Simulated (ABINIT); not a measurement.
A calculation with ABINIT 10.8.3 (patched build) of LuBi (native input, structure from a POSCAR):

The input run.abi:

```
pp_dirpath "./"
pseudos "Bi.GGA_PBE-JTH.xml, Lu.GGA_PBE-JTH.xml"

structure "poscar:POSCAR"
natom 2

ecut 23.0
pawecutdg 45.0

kptopt 1
ngkpt 8 8 8
nshiftk 1
shiftk 0.0 0.0 0.0

ixc 11

nband 24
occopt 3
tsmear 0.00183747

nstep 100
tolvrs 1.0e-9

iomode 3
prtwf 0
prteig 0
prtebands 0
enunit 1
prtden 1
prtvha 1
prtvclmb 1
prtpot 1
```

File POSCAR:

```
LuBi
1.0
    0.0000000000      3.1019669897      3.1019669897
    3.1019669897      0.0000000000      3.1019669897
    3.1019669897      3.1019669897      0.0000000000
Bi Lu
1 1
Direct
    0.0000000000      0.0000000000      0.0000000000  Bi
    0.5000000000      0.5000000000      0.5000000000  Lu
```

Potentials or basis: JTH PAW PBE v2.0.

Run with:

```sh
$ abinit run.abi > log 2>&1
```

The cell comes from a database or a generator and needn't be the stable form of this composition.

Question: Write the same calculation in another form: ASE script, structure from a POSCAR.

Answer: As run:

The input run.py:

```python
import json, os
import numpy as np
from ase.units import GPa
from ase.calculators.abinit import Abinit, AbinitProfile
from ase.io import read

atoms = read('POSCAR')

profile = AbinitProfile(command='abinit', pp_paths=[os.path.abspath('pseudos')])
params = dict(
    pps='pawxml', xc='PBE',
    ecut=625.8619,
    pawecutdg=1224.5124,
    kptopt=1,
    ngkpt=[8, 8, 8],
    nshiftk=1,
    shiftk=[0.0, 0.0, 0.0],
    ixc=11,
    nband=24,
    occopt=3,
    tsmear=0.05,
    nstep=100,
    tolvrs=1e-09,
    prtwf=0,
    prtden=0,
)

atoms.calc = Abinit(profile=profile, directory='run', **params)
energy = atoms.get_potential_energy()
forces = atoms.get_forces()
stress = atoms.get_stress()
print(f'energy {energy:.6f} eV')
print('forces (eV/A)')
print(np.round(forces, 5))
print('stress (GPa, Voigt, tension positive)', np.round(stress / GPa, 4))
json.dump(dict(energy=energy, forces=forces.tolist(), stress=stress.tolist(), cell=atoms.cell.tolist(), frac=atoms.get_scaled_positions(wrap=False).tolist()), open('results.json', 'w'))
```

The input POSCAR:

```
LuBi
1.0
    0.0000000000      3.1019669897      3.1019669897
    3.1019669897      0.0000000000      3.1019669897
    3.1019669897      3.1019669897      0.0000000000
Bi Lu
1 1
Direct
    0.0000000000      0.0000000000      0.0000000000
    0.5000000000      0.5000000000      0.5000000000
```

Potentials or basis: JTH PAW PBE v2.0.

Command:

```bash
$ python run.py
```

Both were run:

|  | native input, structure from a POSCAR | ASE script, structure from a POSCAR |
| --- | --- | --- |
| Pressure | 0.6 GPa | 0.6 GPa |
| Band gap on the k mesh | none (metal or under the smearing width) | none (metal or under the smearing width) |
| Valence electrons inside the program's atomic spheres | Bi 12.35; Lu 22.61 | Bi 12.35; Lu 22.61 |

Keys that steer only the numerical path or the files written may differ.

Caveat: spin-orbit coupling is left out, which moves the levels of the heavy elements.

Cost: of two timed runs behind this (PBE single point; inputs of 2 atoms), the shorter took 69 s of wall time and the longer 70 s, on one thread of Arm Neoverse V2. The hosts were shared with other jobs, which can slow a run.
